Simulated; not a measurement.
**⁴⁷Ti nuclear quadrupole resonance in Ti₄P₃**

Cell: a COD entry, its atoms then relaxed with PBE in this cell.

```
Ti P
1.0
    -3.71490    3.71490    3.71490
     3.71490   -3.71490    3.71490
     3.71490    3.71490   -3.71490
Ti P
8 6
Cartesian
  0.5136 0.5136 0.5136
  -1.3439 1.3439 5.0588
  -0.5136 3.2013 0.5136
  5.0588 -1.3439 1.3439
  0.5136 -0.5136 3.2013
  2.3710 2.3710 2.3710
  3.2013 0.5136 -0.5136
  1.3439 5.0588 -1.3439
  2.7862 0.0000 1.8575
  1.8575 2.7862 0.0000
  0.9287 0.0000 5.5724
  5.5724 0.9287 0.0000
  0.0000 1.8575 2.7862
  0.0000 5.5724 0.9287
```

Sites (sets of like atoms) are named by element and the number of their first atom in this list.

Computed with an electronic-structure code: DFT, PBE, plane waves and PAW, scalar-relativistic, 420 eV cutoff, Γ-centred 6×6×6 k-points, Fermi–Dirac smearing 0.05 eV.

⁴⁷Ti: I = 5/2, Q = 302.0 mb (year-2017 value). Static lattice, zero field.

Question: At which frequencies do the ⁴⁷Ti NQR lines lie?

Answer: For I = 5/2 and η = 0 the lines are 3|C_Q|/20 and twice that; η pulls their ratio below 2.

```json
{"site": "Ti", "atoms": "1, 2, 3, 4, 5, 6, …", "V_zz (10²¹ V/m²)": "0.98", "C_Q (MHz)": "7.18", "η": "0.00", "line frequencies (MHz)": "1.08, 2.15"}
```

Question: And for Ti-49 (I = 7/2, Q = 247.0 mb) on Ti?

Answer: C_Q scales with Q to 5.87 MHz, with lines at 0.420, 0.839, 1.26 MHz.

An axis of threefold or higher order runs through Ti, so V_zz lies along it and η is zero.

With no gap above 0.1 eV, as in a metal, the gradients converge slowly in k; expect changes of a tenth or more on a denser mesh.

The relaxation (4 steps) took 94 s of wall time (94 s of CPU time) and 0.57 GiB at its peak, on 1 thread of Arm Neoverse V1 (aarch64; 8 cores open to the job, memory cap 2.5 GiB, no GPU), a shared host with a load of 0.5 a core.
